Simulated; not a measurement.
**Band structure of BaAu2**

```
Ba Au
1.0
     4.80400    0.00000    0.00000
    -2.40200    4.16039    0.00000
     0.00000    0.00000    4.11900
Ba Au
1 2
Direct
  0.00000 0.00000 0.00000
  0.33333 0.66667 0.50000
  0.66667 0.33333 0.50000
```

Atom numbers follow the list: Ba1, Au2, Au3.

The cell is COD entry 1510358, as deposited and not checked against the literature; nothing was relaxed.

Spin–orbit coupling is left out, though it moves levels of the heavy atoms by tenths of an eV or more.

The calculation used DFT, PBE, all-electron LAPW, scalar-relativistic.

Numerical set-up: a Γ-centred 9×9×9 k mesh, Fermi–Dirac smearing of 0.03 eV, basis error target 1 meV/atom, no spin polarisation.

Points in fractions of the reciprocal vectors of this cell: Γ (0, 0, 0), M (0.5, 0, 0), K (0.333, 0.333, 0), A (0, 0, 0.5), L (0.5, 0, 0.5), H (0.333, 0.333, 0.5). The path joins them by straight lines in the order Γ–M–K–Γ–A–L–H–A–L; legs that retrace an earlier one aren't tabulated. Energies are in eV from the Fermi level.

(1) Is there a gap?

(2) List the levels between -8 and 6 eV at the symmetry points.

Answers

(1) none: bands cross the Fermi level, a metal.

(2) 
Γ: -6.83, -4.97, -4.52 (×2), -4.47 (×2), -4.05 (×2), -3.72, -3.43 (×2), 1.06 (×2), 1.85, 2.94, 3.77, 5.04 (×2)
M: -5.60, -5.19, -5.12, -4.79, -4.28, -4.21, -4.11, -3.70, -3.32, -3.13, -2.92, -1.85, 1.87, 1.94, 2.62, 4.48, 4.53, 5.22
K: -5.64, -5.22 (×2), -4.59, -4.22 (×2), -4.13 (×2), -3.02, -2.21, -2.17 (×2), -0.96, 2.98, 3.59 (×2), 4.34 (×2)
A: -5.74, -4.89 (×2), -4.46 (×2), -4.42 (×2), -3.32, -3.25 (×2), -3.12, -1.75, 3.52 (×2), 3.92 (×2), 3.94 (×2), 4.38, 4.55
L: -5.62, -5.43, -5.15, -4.67, -4.64, -3.71, -3.43, -3.39, -3.26, -2.87, -2.14, -1.46, 0.08, 0.44, 1.50, 5.08, 5.66, 5.77
H: -5.42, -5.24 (×2), -5.02, -4.01 (×2), -3.37 (×2), -3.10, -2.83 (×2), -2.20, 0.87 (×2), 1.54, 5.18, 5.77 (×2)

Run time: the run behind this (3 atoms in its input) took 2.2 min of wall time on one thread (processor not recorded). Launch command: `dft run input.yaml --threads 1 --pin off --max-ram 3072MiB --backend cpu --events-out ev --progress --plain --runs-dir out`. The program was a development build.
